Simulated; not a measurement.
**SCF settings study, TmBi₂BrO₄**

TmBi₂BrO₄ is taken as an experimental structure (space group P4/mmm), 8 atoms in the cell. Source: COD entry 1526527; it may be a high-temperature, high-pressure or metastable form.

```
Tm Bi Br O
1.0
     3.85260    0.00000    0.00000
     0.00000    3.85260    0.00000
     0.00000    0.00000    9.13700
Tm Bi Br O
1 2 1 4
Direct
  0.00000 0.00000 0.00000
  0.50000 0.50000 0.72820
  0.50000 0.50000 0.27180
  0.00000 0.00000 0.50000
  0.50000 0.00000 0.85300
  0.00000 0.50000 0.85300
  0.50000 0.00000 0.14700
  0.00000 0.50000 0.14700
```

Atoms are numbered from 1 in the order listed.

The calculation used DFT, PBE, PAW, plane waves, scalar-relativistic.

```
Plane-wave cutoff : 420 eV
k-point mesh      : 5×5×2 (Γ-centred)
Occupations       : Fermi–Dirac smearing, 0.03 eV
Valence electrons : 84
Spin              : off
```

The starting density is a sum of atomic densities corrected by a trained network, so it is already close to self-consistency.

Spin–orbit coupling is left out, so orbital moments of the f shell are missing. A semilocal functional without U tends to delocalise d and f electrons, and can give a metal where the real compound is an insulator. Spin is off, though the compound may be magnetic.

Command:
```sh
dft run input.yaml --threads 2 --pin off --max-ram 5120MiB --backend cpu --events-out ev --progress --plain --runs-dir out
```

Machine: 2 threads of Arm Neoverse V2, with other jobs on the host.

One run per row. The search for lower states is off throughout, and rows that name a mixer don't switch to direct minimisation unless they say so. “A, then B” is a new run with the settings A changed by B. Counts include iterations that the program adds to test a close or to solve more bands, and some failed runs stop two short of their limit.

| settings | iteration limit | outcome | wall time (s) | result against the default run |
| --- | --- | --- | --- | --- |
| default SCF settings | default | converged in 20 iterations | 4.3 | reference |
| Gaussian smearing, width 0.8 eV | 50 | converged in 11 iterations | 3.3 | free energy shifted by -172 meV/atom, zero-width estimate shifted by -67.5 meV/atom, so these numbers say nothing of the material, forces change by up to 0.072 eV/Å, pressure 4.3 GPa against 4.0 |
| fixed occupations | 50 | not converged after 50 iterations | 7.8 | wanders |
| fixed occupations, then a switch to direct minimisation allowed after 20 iterations, with a limit of 50 | 50 | not converged after 50 iterations | 22 | wanders |
| fixed occupations, then iteration limit raised to 200 | 200 | not converged after 200 iterations | 25 | wanders |
| fixed occupations, then Fermi–Dirac smearing of 0.1 eV | 50 | converged in 19 iterations | 4.4 | free energy shifted by -33.3 meV/atom, zero-width estimate shifted by -10.1 meV/atom, forces change by up to 0.025 eV/Å, pressure 4.2 GPa against 4.0 |
| Anderson, β 0.8, history 2, no preconditioner | 50 | not converged after 50 iterations | 140 | cycles |
| Anderson, β 0.8, history 2, no preconditioner, then mixing history raised to 8 | 50 | converged in 14 iterations | 3.7 | the same free energy |
| Anderson, β 0.8, history 2, no preconditioner, then Kerker preconditioner added | 50 | not converged after 50 iterations | 17 | cycles |
| Anderson, β 0.8, history 2, no preconditioner, then a switch to direct minimisation allowed after 20 iterations, with a limit of 50 | 50 | converged in 31 iterations | 100 | the same free energy |
| Anderson, β 0.8, history 2, no preconditioner, then β lowered to 0.2 | 50 | converged in 43 iterations | 8.8 | the same free energy |
| Fermi–Dirac smearing, width 0.05 eV | 50 | converged in 21 iterations | 5 | free energy shifted by -7.9 meV/atom, zero-width estimate shifted by -2.2 meV/atom, forces change by up to 0.008 eV/Å, pressure 4.1 GPa against 4.0 |
| direct minimisation with cold smearing | default | converged in 22 iterations | 32 | free energy shifted by +6.5 meV/atom, zero-width estimate shifted by +1.3 meV/atom, forces change by up to 0.016 eV/Å |
| linear mixing, β 0.7, Kerker | 50 | not converged after 50 iterations | 58 | cycles |
| linear mixing, β 0.7, Kerker, then β lowered to 0.175 | 50 | not converged after 50 iterations | 10 | cycles |
| linear mixing, β 0.7, Kerker, then mixing history raised to 8 | 50 | converged in 18 iterations | 4.3 | the same free energy |
| linear mixing, β 0.7, Kerker, then a switch to direct minimisation allowed after 20 iterations, with a limit of 50 | 50 | converged in 30 iterations | 61 | the same free energy |
| linear mixing, β 0.7, Kerker, then preconditioner removed | 50 | cut off at the time limit after 39 iterations | 150 | cycles |
| Broyden, β 0.1, history 2, no preconditioner | 50 | converged in 22 iterations | 5.4 | the same free energy |
| density-residual threshold 1e-2 eV | default | converged in 13 iterations | 3.6 | a free energy 0.3 meV/atom higher, forces change by up to 0.001 eV/Å, pressure 4.1 GPa against 4.0 |
| linear mixing, β 0.4, Kerker | 50 | not converged after 50 iterations | 41 | diverges |

With the default settings (MSR1 mixing, preconditioner LDOS) the run converges, with no gap on the k-mesh. At the default threshold and band count the same state takes 14 iterations at best (“Anderson, β 0.8, history 2, no preconditioner, then mixing history raised to 8”) and 43 at worst (“Anderson, β 0.8, history 2, no preconditioner, then β lowered to 0.2”). 9 of 21 runs gave no result.
